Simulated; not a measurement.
**Solid CHCl3: from lattice energy to sublimation**

The calculation used an electronic-structure code, DFT PBE+D3(BJ), scalar-relativistic, plane waves, PAW.

Cutoff 420 eV; k points 4×2×4 on the computed 20-atom cell (Γ-centred); Gaussian smearing, width 0.02 eV; no spin polarisation.

Relaxed primitive cell: a = 7.47 Å, b = 9.57 Å, c = 5.84 Å, α = 90.00°, β = 90.00°, γ = 90.00°.

The relaxed cell holds 4 CHCl3 at 104.4 Å³ each. Per molecule the crystal lies 0.4555 eV below the molecule frozen in its crystal shape, and that shape lies 0.0011 eV above the relaxed free molecule.

Put the lattice energy together, estimate the enthalpy of sublimation and the cohesive energy density, and say what binds the crystal.

E_latt = −0.4555 + 0.0011 = -0.4544 eV = -43.8 kJ/mol: the molecule pays 0.2 % of its binding as strain. For rigid molecules with classical lattice modes the gas has 3 RT of translation and rotation plus RT of pV, the crystal 6 RT in its lattice modes, so ΔH_sub ≈ −E_latt − 2RT = 43.8 − 5.0 = 38.8 kJ/mol at 298 K (a solid that melts lower is measured colder, with a smaller RT term). The cohesive energy density is −E_latt per molar volume, 43.8 kJ/mol / 62.9 cm³/mol = 697 MPa, and its root, 26 MPa^½, is the solid's counterpart of a solubility parameter (the liquid's is smaller). The D3 term adds -0.433 eV between molecules, 95 % of the binding at this geometry: the functional alone binds little or not at all here. The share depends on the functional that the correction is paired with. The Kohn–Sham gap is 5.22 eV in the free molecule, 5.22 eV in the molecule frozen in its crystal shape and 4.72 eV on the crystal's mesh. From the frozen molecule to the crystal it shows a narrowing, by band width and the neighbours' field; the polarisation that lowers true ionisation gaps in solids isn't in these levels.

Quantum lattice modes, thermal expansion and changes of the internal vibrations are left out, each worth up to a few kJ/mol.

Cost: 3 runs of about 5.3 core-minutes in all, on Intel Xeon Processor @ 2.70GHz (shared hosts).